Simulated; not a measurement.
## BaO2: the effect of functional

The system is BaO2.

```
Ba O
1.0
    -1.90080    1.90080    3.38930
     1.90080   -1.90080    3.38930
     1.90080    1.90080   -3.38930
Ba O
1 2
Direct
  0.00000 0.00000 0.00000
  0.60930 0.60930 0.00000
  0.39070 0.39070 0.00000
```

Alike in all runs:

* Program: an electronic-structure code
* Task: projected density of states
* Potentials or basis: built-in PAW
* k mesh: 6 × 6 × 6
* Occupations: fermi-dirac, width 0.05 eV
* Spin: no spin polarisation

```tsv
functional	cutoff	gap on the mesh (eV)	pressure (GPa)	largest force (eV/Å)
LDA	420 eV (not typed: the program's choice for these potentials)	2.05	-5.2	0.58
PBEsol	420 eV (not typed: the program's choice for these potentials)	2.10	-1.8	0.27
RPBE	420 eV (not typed: the program's choice for these potentials)	2.41	6.3	0.25
revPBE	420 eV (not typed: the program's choice for these potentials)	?	?	?
BLYP	420 eV (not typed: the program's choice for these potentials)	2.46	7.1	0.51
r2SCAN	500 eV (not typed: the program's choice for these potentials)	2.69	1.1	0.13
HSE06	420 eV (not typed: the program's choice for these potentials)	3.81	0.1	0.68
PBE0	420 eV (not typed: the program's choice for these potentials)	4.57	0.1	0.67
r2SCAN0	500 eV (not typed: the program's choice for these potentials)	4.85	-0.8	0.77
```

Q: What does the run with functional revPBE give?

A: gap on the mesh 2.38 eV; pressure 5.4 GPa; largest force 0.20 eV/Å.

Caveats: spin-orbit coupling is left out, which moves the levels of the heavy elements; the PAW data sets come from PBE, with cores solved anew for the run's functional, which leaves a small shift of forces and pressure; the thresholds are loose for stress (some runs).

A k mesh can miss the band edges.

Runs at the PBE level aren't shown here.

Timing: 9 timed runs behind this (inputs of 3 atoms) took 1.9 to 44 s of wall time each (median 2.4 s), on 2 threads of Arm Neoverse V2. Launch command: `dft run input.yaml --threads 2 --pin off --max-ram 5632MiB --backend cpu --events-out ev --progress --plain --runs-dir out`. The hosts were shared, and the program was a development build.
